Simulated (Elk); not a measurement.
## Si: equation of state with LDA

Si:

```
CELL_PARAMETERS angstrom
-2.37137 2.37137 1.32927
2.37137 -2.37137 1.32927
2.37137 2.37137 -1.32927
ATOMIC_POSITIONS crystal
Si 0.50000 0.50000 0.00000
Si 0.25000 0.75000 0.50000
```

This isn't the form of Si at room conditions, which is diamond.

| Item | Value |
| --- | --- |
| Program | Elk 11.2.3 (patched build) |
| Task | equation of state |
| Functional | LDA |
| Potentials or basis | APW+lo converged |
| rgkmax | 10 |
| k mesh | 11 × 11 × 11 |
| Occupations | fermi-dirac, width 0.05 eV |
| Spin | no spin polarisation |
| Local orbitals added to the species files | ["Si d"] |
| Muffin-tin radii | Si 2.18 bohr |
| gmaxvr | 20 |
| lmaxapw | 10 |
| lmaxo | 10 |
| nrmtscf | 1.5 |
| nxlo | 2 |
| lorbcnd | yes |
| nempty | 8 |
| epspot | 1e-06 |
| epsengy | 1e-05 |
| maxscl | 120 |
| tforce | yes |

| Quantity | Value |
| --- | --- |
| Equilibrium volume | 14.84 Å³/atom |
| Bulk modulus at fixed shape and positions | 116 GPa |
| Pressure derivative of the bulk modulus | 4.7 |

Energy against volume, from the lowest point:
| volume (Å³/atom) | energy (meV/atom) |
| --- | --- |
| 14.053 | 16.70 |
| 14.352 | 6.04 |
| 14.651 | 0.66 |
| 14.950 | 0.00 |
| 15.249 | 3.55 |
| 15.548 | 10.86 |
| 15.847 | 21.50 |

All runs of the series together: 13 min on 2 threads of Arm Neoverse V2, with other jobs on the host.

Caveat: the cell was scaled at fixed shape and fractional positions, which overstates the stiffness of a crystal with free parameters, most of all of layers and chains.
